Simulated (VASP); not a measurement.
# GaP (P6_3mc) in VASP: phonons with r2SCAN

Aim: the phonons of GaP with r2SCAN.

Program: VASP 6.6.1. These are calculated values, not measurements. Logs are shortened: lines on timing, memory, paths and dates and some standing lists are left out, and cuts for length are marked.

**1. The structure**

The structure is hexagonal, space group P6_3mc (No. 186). Conventional cell: a = 3.842 Å, b = 3.842 Å, c = 6.333 Å, α = 90.00°, β = 90.00°, γ = 120.00°. Around Ga (site symmetry 3m) lie 4 P at 2.36 to 2.37 Å. P (site symmetry 3m) is surrounded by 4 Ga at 2.36 to 2.37 Å.

Measurements of this composition are mostly on another form, of space group No. 216.

**2. Phonons, r2SCAN**

File INCAR:

```
ALGO = Normal
EDIFF = 1E-8
ENCUT = 520
IBRION = 6
ISIF = 2
ISMEAR = 0
LASPH = T
LCHARG = F
LMIXTAU = T
LREAL = F
LWAVE = F
METAGGA = R2SCAN
NELM = 100
NFREE = 2
NSW = 1
POTIM = 0.015
PREC = Accurate
SIGMA = 0.01
```

File KPOINTS:

```
k-points
0
Gamma
  5 5 3
```

File POSCAR:

```
GaP
1.0
    3.8417190000      0.0000000000      0.0000000000
   -1.9208590000      3.3270260000      0.0000000000
    0.0000000000      0.0000000000      6.3329330000
Ga P
2 2
Direct
    0.6666666667      0.3333333333      0.5000540000
    0.3333333333      0.6666666667      0.0000540000
    0.6666666667      0.3333333333      0.8739460000
    0.3333333333      0.6666666667      0.3739460000
```

Potentials or basis: VASP PAW PBE potentials, release 64 (Ga_d, P).

Started as:

```console
> cat potpaw_PBE.64/Ga_d/POTCAR potpaw_PBE.64/P/POTCAR > POTCAR
> mpirun -np 1 vasp_std > vasp.out
```

OUTCAR:

```text
EDIFF = 1E-8
   ENCUT = 520
   IBRION = 6
   ISIF = 2
   ISMEAR = 0
   LASPH = T
   LREAL = F
   METAGGA = R2SCAN
   NELM = 100
   NFREE = 2
   NSW = 1
   POTIM = 0.015
   PREC = Accurate

 ion  position               nearest neighbor table
   1  0.667  0.333  0.500-   4 2.36   4 2.36   4 2.36   3 2.37
   2  0.333  0.667  0.000-   3 2.36   3 2.36   3 2.36   4 2.37
   3  0.667  0.333  0.874-   2 2.36   2 2.36   2 2.36   1 2.37
   4  0.333  0.667  0.374-   1 2.36   1 2.36   1 2.36   2 2.37

  LATTYP: Found a hexagonal cell.
 ALAT       =     3.8417190000
 C/A-ratio  =     1.6484633572

  Lattice vectors:

 A1 = (   3.8417190000,   0.0000000000,   0.0000000000)
 A2 = (  -1.9208590000,   3.3270260000,   0.0000000000)
 A3 = (   0.0000000000,   0.0000000000,   6.3329330000)

Analysis of symmetry for initial positions (statically):
=====================================================================
 Subroutine PRICEL returns:
 Original cell was already a primitive cell.

 Routine SETGRP: Setting up the symmetry group for a
 hexagonal supercell.

 Subroutine GETGRP returns: Found 12 space group operations
 (whereof  6 operations were pure point group operations)
 out of a pool of 24 trial point group operations.

The static configuration has the point symmetry C_3v.
 The point group associated with its full space group is C_6v.

Analysis of symmetry for dynamics (positions and initial velocities):
=====================================================================
 Subroutine PRICEL returns:
 Original cell was already a primitive cell.

 Routine SETGRP: Setting up the symmetry group for a
 hexagonal supercell.

 Subroutine GETGRP returns: Found 12 space group operations
 (whereof  6 operations were pure point group operations)
 out of a pool of 24 trial point group operations.

The dynamic configuration has the point symmetry C_3v.
 The point group associated with its full space group is C_6v.

 Subroutine INISYM returns: Found 12 space group operations
 (whereof  6 operations are pure point group operations),
 and found     1 'primitive' translations

----------------------------------------------------------------------------------------

                                     Primitive cell

  volume of cell :      80.9444

[... 126 lines left out ...]
  free energy    TOTEN  =       -42.84077465 eV

  energy without entropy =      -42.84077465  energy(sigma->0) =      -42.84077465

------------------------ aborting loop because EDIFF is reached ----------------------------------------

  FORCE on cell =-STRESS in cart. coord.  units (eV):
  Direction    XX          YY          ZZ          XY          YZ          ZX
  --------------------------------------------------------------------------------------
  -------------------------------------------------------------------------------------
  Total        0.0880642      0.0880642      0.0124420      0.0000000      0.0000000     -0.0000000
  in kB        1.7431034      1.7431032      0.2462711      0.0000003      0.0000000     -0.0000000
  external PRESSURE =       1.2441592 kB  Pullay stress =       0.0000000 kB
[... 291 lines left out ...]
--------------------------------------- Ionic step        9  -------------------------------------------

 number of electron      35.9999989 magnetization

 Free energy of the ion-electron system (eV)
  ---------------------------------------------------
  ext. energy  EPLUGINS =         0.00000000
  ---------------------------------------------------
  free energy    TOTEN  =       -42.83941285 eV

  energy without entropy =      -42.83941285  energy(sigma->0) =      -42.83941285

 E-fermi :   4.6929     XC(G=0): -10.5407

 val. band max:        4.5920546856   @ k =   0.0000   0.0000   0.0000
 cond. band min:       6.3262322637   @ k =   0.0000   0.0000   0.0000
 fundamental gap:      1.7341775781
 Fermi energy:         4.6928569456

 k-point     1 :       0.0000    0.0000    0.0000
  band No.  band energies     occupation
      1     -10.6242      2.00000
      2     -10.5297      2.00000
      3     -10.5258      2.00000
      4     -10.5258      2.00000
      5     -10.5040      2.00000
      6     -10.5040      2.00000
[... 320 lines left out ...]
  FREE ENERGIE OF THE ION-ELECTRON SYSTEM (eV)
  ---------------------------------------------------
  free  energy   TOTEN  =       -42.8394128499 eV

  energy  without entropy=      -42.8394128499  energy(sigma->0) =      -42.83941285

 INTERNAL STRAIN TENSORS FROM DISPLACED ATOMS
 ============================================

 INTERNAL STRAIN TENSOR FOR ION    1 for displacements in x,y,z  (eV/Angst):
          X           Y           Z          XY          YZ          ZX
  --------------------------------------------------------------------------------
  x     0.00000    -0.00000    -0.00000     5.88298    -0.00000    -4.94091
  y     5.88298    -5.88298     0.00000    -0.00000    -4.94090    -0.00000
  z    -4.28970    -4.28970     7.50320    -0.00000     0.00000    -0.00000

 INTERNAL STRAIN TENSOR FOR ION    4 for displacements in x,y,z  (eV/Angst):
          X           Y           Z          XY          YZ          ZX
  --------------------------------------------------------------------------------
  x    -0.00000     0.00000     0.00000    -7.31026     0.00000     4.99387
  y    -7.31026     7.31026     0.00000     0.00000     4.99386     0.00000
  z     4.40811     4.40811    -7.74149     0.00000    -0.00000    -0.00000

 Eigenvectors and eigenvalues of the dynamical matrix
 ----------------------------------------------------

   1 f  =   11.223666 THz    70.520374 2PiTHz  374.381202 cm-1    46.417332 meV
             X         Y         Z           dx          dy          dz
      1.920860  1.109009  3.166808    -0.000000    0.000000    0.078930
      0.000000  2.218017  0.000342    -0.000000    0.000000   -0.078930
      1.920860  1.109009  5.534641     0.000000   -0.000000   -0.702688
      0.000000  2.218017  2.368175     0.000000   -0.000000    0.702688
[... 71 lines left out ...]
  12 f/i=    0.140100 THz     0.880277 2PiTHz    4.673248 cm-1     0.579409 meV
             X         Y         Z           dx          dy          dz
      1.920860  1.109009  3.166808     0.000000    0.000000   -0.583267
      0.000000  2.218017  0.000342     0.000000    0.000000   -0.583267
      1.920860  1.109009  5.534641     0.000000    0.000000   -0.399749
      0.000000  2.218017  2.368175     0.000000    0.000000   -0.399749

 ELASTIC MODULI CONTR FROM IONIC RELAXATION (kBar)
 Direction    XX          YY          ZZ          XY          YZ          ZX
 --------------------------------------------------------------------------------
 XX        -274.2706    130.4038    126.0744     -0.0000      0.0000      0.0000
 YY         130.4038   -274.2705    126.0744     -0.0000     -0.0000     -0.0000
 ZZ         126.0744    126.0744   -220.9650      0.0000      0.0000      0.0000
 XY          -0.0000     -0.0000      0.0000   -202.3372     -0.0000      0.0000
 YZ           0.0000     -0.0000      0.0000     -0.0000    -93.0907     -0.0000
 ZX          -0.0000      0.0000      0.0000      0.0000     -0.0000    -93.0914
 --------------------------------------------------------------------------------
```

OSZICAR:

```text
N       E                     dE             d eps       ncg     rms          rms(c)
DAV:   1     0.205417871096E+03    0.20542E+03   -0.18392E+04   446   0.249E+03
DAV:   2    -0.227268127011E+02   -0.22814E+03   -0.22285E+03   470   0.483E+02
DAV:   3    -0.465428361722E+02   -0.23816E+02   -0.23670E+02   500   0.128E+02
[... 149 lines left out ...]
DAV:   9    -0.428394127852E+02   -0.13864E-05   -0.13199E-06   560   0.112E-02    0.597E-04
DAV:  10    -0.428394127748E+02    0.10376E-07   -0.12746E-07   612   0.316E-03    0.594E-04
DAV:  11    -0.428394128151E+02   -0.40304E-07   -0.21185E-08   504   0.279E-03    0.302E-04
DAV:  12    -0.428394128547E+02   -0.39608E-07   -0.26996E-08   460   0.197E-03    0.259E-04
DAV:  13    -0.428394128499E+02    0.47939E-08   -0.61231E-09   324   0.110E-03
   9 F= -.42839413E+02 E0= -.42839413E+02  d E =-.110372E-47
```

It took 28 min on 1 thread of Intel Xeon Platinum 8175M at 2.50GHz (Skylake/Cascade Lake), shared host; peak memory 0.29 GiB.

What came out:

```yaml
Highest_phonon_frequency_at_Γ_LO-TO_splitting_left_out: 374 cm⁻¹
```

Phonon frequencies in cm⁻¹ (negative: imaginary):
```csv
q point,frequencies
"(0.000, 0.000, 0.000)",-5 -2 -2 91 91 244 352 352 361 364 364 374
```

Caveat: the k mesh is coarse (spacing up to 0.38 Å⁻¹), so the values aren't converged; the PAW data sets were made with another functional, which shifts forces and pressure a little.
